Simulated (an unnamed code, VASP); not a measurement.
# Cross-check of ZnSnSb2 between VASP and the unnamed code, part 2 of 2

One calculation is typed for both programs; each brings its own data sets. How far apart do they land? The cell is taken from a series of runs on this material, whose earlier steps may have relaxed, scaled, displaced or heated it; both programs get it as it stands.

VASP 6.6.1 and the unnamed code.

So far: The starting structure; VASP: relaxation of cell and atoms, BLYP with D3(BJ).

**3. The unnamed code: relaxation of cell and atoms, BLYP with D3(BJ)**

Level of this step: the unnamed code beside VASP: Kohn-Sham DFT, plane waves, BLYP with D3(BJ) (unnamed code).

The unnamed code runs on its default PAW (the set named soft_2) files.

The same cell, functional (in two slightly different forms), mesh and smearing now go to the unnamed code, which takes its cutoff from its data sets.

The input, input.yaml:

```yaml
crystal:
  lattice:
    - [-3.1561785708, 3.1561785708, 6.3430764021]
    - [3.1561785708, -3.1561785708, 6.3430764021]
    - [3.1561785708, 3.1561785708, -6.3430764021]
  atoms:
    - { symbol: Zn, position: [0.0, 0.0, 0.0] }
    - { symbol: Zn, position: [0.75, 0.25, 0.5] }
    - { symbol: Sn, position: [0.5, 0.5, 0.0] }
    - { symbol: Sn, position: [0.25, 0.75, 0.5] }
    - { symbol: Sb, position: [0.65081975, 0.625, 0.52581975] }
    - { symbol: Sb, position: [0.375, 0.90081975, 0.02581975] }
    - { symbol: Sb, position: [0.875, 0.34918025, 0.97418025] }
    - { symbol: Sb, position: [0.09918025, 0.125, 0.47418025] }
kpoints:
  mp_grid: { grid: [8, 8, 8] }
hamiltonian:
  xc: blyp
  dispersion: d3bj
scf:
  occupations: { method: gaussian, width: 0.1 }
output:
  forces: true
  stress: true
  eigenvalues: true
relax:
  adjacent_minimum: "off"
  f_tol: 0.005
  max_steps: 60
  cell: { stress_tol: 0.03 }
```

The run is started by

```sh
$ dft run input.yaml --threads 8 --pin off --max-ram 16384MiB --backend cpu --events-out ev --progress --plain --runs-dir out
```

Numbers of over 12 decimals in the logs are rounded to 6 here.

The log of the run:

```text
Engine: dft, aarch64-unknown-linux-gnu
Pseudopotentials: kind: paw
Pseudopotential: Zn, paw, valence charge 12, recommended cutoff 420 eV (normal), Zn.paw
Pseudopotential: Sn, paw, valence charge 14, recommended cutoff 420 eV (normal), Sn.paw
Pseudopotential: Sb, paw, valence charge 15, recommended cutoff 420 eV (normal), Sb.paw
Functional definition: BLYP
  parameter beta = 0.0042
  parameter a = 0.04918
  parameter b = 0.132
  parameter c = 0.2533
  parameter d = 0.349
  exchange = b88_x(beta = beta)
  correlation = lyp_c(a = a, b = b, c = c, d = d)
Crystal: 8 atoms, lattice volume = 252.745 Å³
Basis set: ecut = 420 eV, 4941 PW (Γ), exchange–correlation on 108×108×108 points (8 copies of the dense FFT grid, shifted against one another)
Bands: 68, of which v1, the nominal top of the filled ones, is band 56 counted from 1 (55 counted from 0)
Symmetry: 8 space group operations
Space group: I-42d (ITA 122), of the structure as read, at distance tolerance 6.3e-5 Å
k-points: 59 of 512 (time reversal used)
Non-local potential: Zn, projectors of the file, l = 0: 2, l = 1: 2, l = 2: 3, l = 3: 1
Non-local potential: Sn, projectors of the file, l = 0: 2, l = 1: 2, l = 2: 2, l = 3: 2
Non-local potential: Sb, projectors of the file, l = 0: 2, l = 1: 2, l = 2: 2, l = 3: 2
PAW form: soft (Blöchl's): semilocal exchange-correlation on the pseudo side does not see the compensation charge
PAW frozen core: Zn, regenerated for the run's functional, and the local potential with it (the file was generated under x = pbe(κ = 0.804, μ = 0.219515), c = pbe(β = 0.066725))
PAW frozen core: Sn, regenerated for the run's functional, and the local potential with it (the file was generated under x = pbe(κ = 0.804, μ = 0.219515), c = pbe(β = 0.066725))
PAW frozen core: Sb, regenerated for the run's functional, and the local potential with it (the file was generated under x = pbe(κ = 0.804, μ = 0.219515), c = pbe(β = 0.066725))
PAW one-centre angular grid: Zn, 590 points (default); XC on 64 Gauss nodes
PAW one-centre angular grid: Sn, 590 points (default); XC on 64 Gauss nodes
PAW one-centre angular grid: Sb, 590 points (default); XC on 64 Gauss nodes
Initial density: superposition of atomic densities (neutral atoms: chi_scale 0, normalization atom), corrected by the library's trained network
Initial wavefunctions: pseudopotential atomic-orbital guess
Functional: x = b88, c = lyp
SCF iter   1: F=—  HF=-44750.424286 eV  |F-HF|=—  |Δ(HF+E_count)|=         —  Δρ=4.31e-3  dr2=3.87e-2  ethr=1.77e-3  ⟨swp⟩=7.8  Hψ=17426  notcnv=0  defer=9
preconditioner: auto → Resta (q_TF=auto, 2.382 Å⁻¹)  ε∞=4.6  [insulator: Δε(μ)=0.189 eV  Ē_g=8.903 eV  σ=0.100 eV  W_gap=0.72  n_scr=60 (ndim 8)  ℏωp=16.8 eV  f_vac=0.091  D(μ)=0.10/eV (n_scr^D=0)  ε∞_Penn≈4.6]
SCF iter   2: F=—  HF=-44750.412655 eV  |F-HF|=—  |Δ(HF+E_count)|=   1.16e-2  Δρ=2.65e-3  dr2=1.61e-2  ethr=3.45e-5  ⟨swp⟩=1.9  Hψ=4853  notcnv=0  defer=9
SCF iter   3: F=—  HF=-44750.409542 eV  |F-HF|=—  |Δ(HF+E_count)|=   3.11e-3  Δρ=1.44e-3  dr2=4.09e-3  ethr=1.44e-5  ⟨swp⟩=3.0  Hψ=7066  notcnv=0  defer=9
SCF iter   4: F=—  HF=-44750.407736 eV  |F-HF|=—  |Δ(HF+E_count)|=   1.81e-3  Δρ=4.71e-4  dr2=5.33e-4  ethr=3.65e-6  ⟨swp⟩=2.0  Hψ=5017  notcnv=0  defer=9
SCF iter   5: F=—  HF=-44750.407682 eV  |F-HF|=—  |Δ(HF+E_count)|=   5.40e-5  Δρ=2.40e-4  dr2=1.12e-4  ethr=4.76e-7  ⟨swp⟩=2.0  Hψ=7011  notcnv=0  defer=9
SCF iter   6: F=—  HF=-44750.407683 eV  |F-HF|=—  |Δ(HF+E_count)|=   1.46e-6  Δρ=5.50e-5  dr2=1.08e-5  ethr=1.00e-7  ⟨swp⟩=2.0  Hψ=5141  notcnv=0  defer=9
SCF iter   7: F=—  HF=-44750.407729 eV  |F-HF|=—  |Δ(HF+E_count)|=   4.61e-5  Δρ=3.24e-5  dr2=3.31e-6  ethr=9.65e-9  ⟨swp⟩=2.0  Hψ=4547  notcnv=0  defer=9
SCF iter   8: F=—  HF=-44750.407729 eV  |F-HF|=—  |Δ(HF+E_count)|=   7.34e-7  Δρ=9.15e-6  dr2=2.43e-7  ethr=2.95e-9  ⟨swp⟩=2.0  Hψ=5831  notcnv=0  defer=9
SCF iter   9: F=-44750.407729 eV  HF=-44750.407729 eV  |F-HF|=1.20e-8  |Δ(HF+E_count)|=   5.93e-8  Δρ=2.08e-6  dr2=1.76e-8  ethr=8.93e-11  ⟨swp⟩=10.9  Hψ=18374  notcnv=0
SCF 1 converged in 9 iterations: F = -44750.407729 eV  dr2 = 1.76e-8
  greatest PAW one-centre occupation: 0.997 electrons in one spin orbital (limit 2), on the Sb atom at site 4 (counted from 0), in its partial waves of l = 2
relax step   1: F+E_penalty+E_count = -44750.40772854 eV  Δ(F+E_penalty+E_count) = +0.000e0 eV  max|allowed force component| = 1.019e-1 eV/Å  Δτ_max = 0.0000 Å  P = -0.409 GPa  Ω = 252.745 Å³  (9 SCF iters, dr2 threshold 1.00e-7 eV, accepted)
[...]
relax step   4: F+E_penalty+E_count = -44750.41453250 eV  Δ(F+E_penalty+E_count) = -1.286e-5 eV  max|allowed force component| = 8.450e-5 eV/Å  Δτ_max = 0.0012 Å  P = -0.000 GPa  Ω = 250.185 Å³  energy of the carried Pulay correction = +4.878e-4 eV  (5 SCF iters, dr2 threshold 7.15e-9 eV, accepted)
[...]
relax step   5: F+E_penalty+E_count = -44750.41403867 eV  Δ(F+E_penalty+E_count) = +4.938e-4 eV  max|allowed force component| = 7.846e-5 eV/Å  Δτ_max = 0.0000 Å  P = +0.000 GPa  Ω = 250.185 Å³  stress off target by 1.37e-3 GPa  SCF on the basis re-selected at this cell (its energy is not comparable with the rows above)  (6 SCF iters)
basis re-selected at this cell: Δ(F+E_penalty+E_count) = +4.938e-4 eV, ΔP = +0.001 GPa vs the last step (what re-selecting the basis moved, of the pressure what is left beyond the Pulay correction that the steps carried, after the strain that the cell walked since its last selection, with what the two solves' SCF thresholds leave and, on support functions, any second-order correction that the steps lacked; it is no m [...]
SCF converged after 6 iterations
Free energy (F): -44750.414039 eV
Harris-Foulkes:  -44750.414039 eV  (|F-HF|=2.91e-11)
Internal energy: -44750.413429 eV  (E = F + TS)
E sigma→0 (E₀):  -44750.413734 eV
Entropy (-TS):   -0.000610 eV (-0.076 meV/atom)
Fermi energy:    8.136131 eV
--- Per-component energies (eV) ---
  E_band       = -983.486447
  E_kinetic    = 1474.502902
  E_local      = -13412.072800  (includes V_loc(G=0)·N_el)
  E_nonlocal   = 2590.844281
  E_hartree    = 6247.071288
  E_xc         = -1579.990585
  E_vxc        = -666.021732  (∫ρ·V_xc dr)
  E_paw        = -30362.444183  (= ΣΔE_a)
  E_vpaw       = -3464.881133  (= ΣTr[D̂ρ^β])
  E_aug_tail   = -0.000742  (compensation charges beyond the density's cutoff)
  E_ewald      = -9701.193503
  E_disp       = -6.461022  (pairwise vdW)
  E_core_change = -0.669065  (= ΣΔE_core)
  E_smearing   = -0.000610  (= −TS)
  E_closure    = 0.000000  (closes the sum)
  Σ components = -44750.414039   (vs F -44750.414039, Δ=0.00e0)
--- Forces (eV/Å), atoms counted from 1 ---
  atom   1  Zn    -0.00000000    -0.00000000    -0.00000000
  atom   2  Zn    -0.00000000     0.00000000    -0.00000000
  atom   3  Sn     0.00000000     0.00000000     0.00000000
  atom   4  Sn     0.00000000    -0.00000000     0.00000000
  atom   5  Sb    -0.00000000    -0.00007846     0.00000000
  atom   6  Sb    -0.00007846     0.00000000    -0.00000000
  atom   7  Sb     0.00007846     0.00000000     0.00000000
  atom   8  Sb     0.00000000     0.00007846     0.00000000
  max |Σ_I F_I| component: 2.78e-17 eV/Å
--- Stress (GPa, compression-positive) ---
       -0.000574       0.000000       0.000000
        0.000000      -0.000574      -0.000000
        0.000000       0.000000       0.001371
  P = ⅓ Tr σ = 0.0001 GPa (0.001 kbar)
--- Band table (eV; the first three rows and the last of 59) ---
  k-point 0: bands = [... 52 lower, 5.7070, 7.7890, 8.0848, 8.0978, 8.0978, 8.8462, 9.2523, 10.4498, ... 8 higher]
  k-point 1: bands = [... 52 lower, 5.8655, 6.5567, 7.6895, 8.0358, 8.8944, 9.0387, 9.8496, 10.5030, ... 8 higher]
  k-point 2: bands = [... 52 lower, 6.1923, 6.3592, 6.8723, 7.8407, 9.1453, 9.2185, 10.3099, 10.4973, ... 8 higher]
  k-point 58: bands = [... 52 lower, 6.3927, 6.3927, 6.7537, 6.7537, 8.6218, 8.6218, 9.2731, 9.2731, ... 8 higher]
--- Relaxed structure (4 steps of the walk, 4 accepted, 1 SCFs on fresh bases) ---
  F+E_penalty+E_count = -44750.41403867 eV   max|allowed force component| = 7.846e-5 eV/Å   (the final SCF, on the basis selected at the relaxed cell)
  cell:  # Å, volume = 250.1852 Å³
    - [-3.144540, 3.144540, 6.325390]
    - [3.144540, -3.144540, 6.325390]
    - [3.144540, 3.144540, -6.325390]
  atoms:
    - { symbol: Zn, position: [0, 0, -1.0734917917392726e-19] }
    - { symbol: Zn, position: [0.75, 0.250000, 0.5] }
    - { symbol: Sn, position: [0.500000, 0.500000, -1.073491791739275e-19] }
    - { symbol: Sn, position: [0.250000, 0.75, 0.5] }
    - { symbol: Sb, position: [0.653149, 0.625000, 0.528149] }
    - { symbol: Sb, position: [0.375000, 0.903149, 0.028149] }
    - { symbol: Sb, position: [0.875000, 0.346851, 0.971851] }
    - { symbol: Sb, position: [0.096851, 0.125000, 0.471851] }
```

It took 76 s on 8 threads of Arm Neoverse V2, shared host; peak memory 1.5 GiB.

In the SCF lines HF is the Harris–Foulkes energy and dr2 the Hartree energy of the density residual, in eV; the loop may stop once dr2 is under the threshold and the program's other checks hold. Hψ counts applications of the Hamiltonian.

**4. Comparison**

Known differences besides the potentials themselves: the data sets hold 112 valence electrons in the unnamed code (on its default PAW (the set named soft_2) files) and 72 in VASP; the cutoff is 420 eV in the unnamed code and 500 eV in VASP; the unnamed code makes its cores anew for this functional, VASP keeps those of its PBE data sets; VASP's log shows a relativistic correction to its local exchange, the unnamed code's none; the unnamed code adds a Pulay correction to the stress that steers its cell, VASP none. Total energies have different zeros and are not compared.

The two programs side by side:

```
                                         quantity  unnamed   VASP  difference
                                      volume (Å³)  250.19  251.25     -0.42 %
edge a after relaxation, in the typed setting (Å)   7.732   7.740     -0.10 %
```

**5. Outcome**

| Quantity | Value |
| --- | --- |
| difference in volume (relaxation of cell and atoms, BLYP with D3(BJ)) | -0.42 % |

What this shows: The difference in volume is -0.42 % (relaxation of cell and atoms, BLYP with D3(BJ)), within the 1.2 % picked in this series as the mark of a large difference, as far as the stopping tolerances let one tell. The data sets hold unlike numbers of valence electrons (112 in the unnamed code and 72 in VASP), so part of the differences may come from the potentials. Such differences can come from data sets, numerical settings and the points named under the comparisons, not from the functional's error against experiment.

[Lines on the potential files, build, host, timing and source positions are cut from VASP's logs without a mark.]

[Logs are printed without paths, hosts, clocks, repeated set-up lines and the standing remarks that a program may print on its own settings, such as how far it seeks lower states.]

[Hosts, paths, dates, database ids (printed as entryN), source tags and the programs' standing remarks are cut or masked in the printed files.]

[VASP runs that did not converge can be left out without a line of their own.]
